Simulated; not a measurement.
## Property card for SnS

Theory: DFT r2SCAN, scalar-relativistic, plane waves, PAW.

Cutoff 500 eV; k points 10×10×10 on the computed 4-atom cell (Γ-centred); Gaussian smearing, width 0.02 eV; no spin polarisation.

The structure is relaxed at this level of theory with its symmetry kept. This form isn't the usual stable structure of the compound, though it has been observed.

```yaml
crystal:
  lattice:
    - [2.04235, -5.91049, 0.00000]
    - [2.04235, 5.91049, 0.00000]
    - [0.00000, 0.00000, 4.08826]
  atoms:
    - { symbol: Sn, position: [0.87219, 0.12781, 0.25000] }
    - { symbol: Sn, position: [0.12781, 0.87219, 0.75000] }
    - { symbol: S, position: [0.65474, 0.34526, 0.25000] }
    - { symbol: S, position: [0.34526, 0.65474, 0.75000] }
```

```
Space group                                                                                                                                 : Cmcm (No. 63)
Volume per atom                                                                                                                             : 166.5 bohr³
Formation energy from the elements' standard states (uncorrected)                                                                           : -0.459 eV/atom
Generalised Kohn–Sham band gap                                                                                                              : 0.47 eV, indirect from (0.292, 0.293, 0.000) to Y
Löwdin character of the top 1 eV of the valence band                                                                                        : S 3p 56 %, Sn 5s 27 %, Sn 5p 14 %
Löwdin character of the lowest 1 eV of the conduction band                                                                                  : Sn 5p 66 %, S 3p 11 %, S 3s 10 %, Sn 5s 9 %, unprojected 4 %
Electron masses at the edge by Cartesian direction of the standard setting (m_e; degenerate bands sorted by energy; no spin-orbit coupling) : x: 0.78; y: 0.10; z: 0.68
Hole masses at the edge by Cartesian direction of the standard setting (m_e; degenerate bands sorted by energy; no spin-orbit coupling)     : x: 0.17; y: 0.61; z: 0.067
Bader charges (e)                                                                                                                           : Sn (2 in the cell) 1.05, S (2 in the cell) -1.05
```

Run times: 4 of the runs behind this (inputs of 2 to 32 atoms) took 23 s to 3.4 min of wall time each, on 1 to 10 threads of Intel Xeon Platinum 8259CL (Skylake/Cascade Lake), where recorded. For example: r2SCAN single point, 3.4 min on one thread. Launch command of the longest: `dft run input.yaml --threads 1 --pin off --max-ram 2560MiB --backend cpu --events-out ev --progress --plain --runs-dir out`. Some hosts were shared, and the program was a development build.
